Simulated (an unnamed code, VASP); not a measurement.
This is a calculation of CsI for VASP 6.6.1.

File INCAR:

```
SYSTEM = CsI
ALGO     = Normal         ! electronic algorithm
EDIFF    = 1E-6           ! SCF threshold, eV
ENCUT    = 520            ! plane-wave cutoff, eV
GGA      = PE             ! functional
ISIF     = 2              ! what is computed and relaxed
ISMEAR   = -1             ! smearing method
LASPH    = .TRUE.         ! aspherical terms in the spheres
LCHARG   = .FALSE.        ! write CHGCAR
LREAL    = .FALSE.        ! projectors in reciprocal space
LWAVE    = .FALSE.        ! write WAVECAR
NBANDS   = 15             ! bands
NELM     = 80             ! most SCF steps
PREC     = Accurate       ! precision mode
SIGMA    = 0.05           ! smearing width, eV
```

The input KPOINTS:

```
k-points
0
G
  6 6 6
  0 0 0
```

File POSCAR:

```
CsI
1.0
    0.0000000000      3.8523034140      3.8523034140
    3.8523034140      0.0000000000      3.8523034140
    3.8523034140      3.8523034140      0.0000000000
Cs I
1 1
Direct
    0.0000000000      0.0000000000      0.0000000000
    0.5000000000      0.5000000000      0.5000000000
```

Potentials or basis: VASP PAW PBE potentials, release 64 (Cs_sv, I).

Run with:

```console
$ cat potpaw_PBE.64/Cs_sv/POTCAR potpaw_PBE.64/I/POTCAR > POTCAR
$ mpirun -np 1 vasp_std > vasp.out
```

Q: Translate it to the unnamed code. Potentials there: all-electron LAPW, scalar-relativistic.

A: As run (the cutoff follows the program's own potentials):

Contents of input.yaml:

```yaml
crystal:
  lattice:
    - [0.0, 3.852303414, 3.852303414]
    - [3.852303414, 0.0, 3.852303414]
    - [3.852303414, 3.852303414, 0.0]
  atoms:
    - { symbol: Cs, position: [0.0, 0.0, 0.0] }
    - { symbol: I, position: [0.5, 0.5, 0.5] }
kpoints:
  mp_grid: { grid: [6, 6, 6] }
scf:
  occupations: { method: fermi_dirac, width: 0.05 }
hamiltonian:
  xc: pbe
  pseudopotentials: { kind: all_electron, lapw: { basis_error: 0.0005 } }
output:
  forces: true
  stress: true
  eigenvalues: true
```

Potentials or basis: all-electron LAPW, scalar-relativistic.

Command:

```sh
$ dft run input.yaml --threads 1 --pin off --max-ram 2560MiB --backend cpu --events-out ev --progress --plain --runs-dir out
```

Both were run:

|  | VASP | unnamed code | unnamed code less VASP |
| --- | --- | --- | --- |
| gap on the k mesh at the Fermi level (eV) | 3.98 | 3.99 | +0.011 |
| least direct gap on the mesh (eV) | 3.98 | 3.99 | +0.011 |
| pressure (GPa) | 0.6 | 0.6 | -0.02 |

The unnamed code ran all-electron here, so the differences hold the error of VASP's frozen core and of both bases.

Caveats: spin-orbit coupling is left out, which moves the levels of the heavy elements. A k mesh can miss the band edges.

Run times:

- unnamed code: 1.8 s of wall time on 1 thread of an AMD EPYC 9R45 (Zen 5), started by `dft run input.yaml --threads 1 --pin off --max-ram 2560MiB --backend cpu --events-out ev --progress --plain --runs-dir out`.

Each run was timed once on a shared host, so it is rough. A run may also have computed things that aren't shown. The unnamed code was a development build. These times show the scale of the cost.
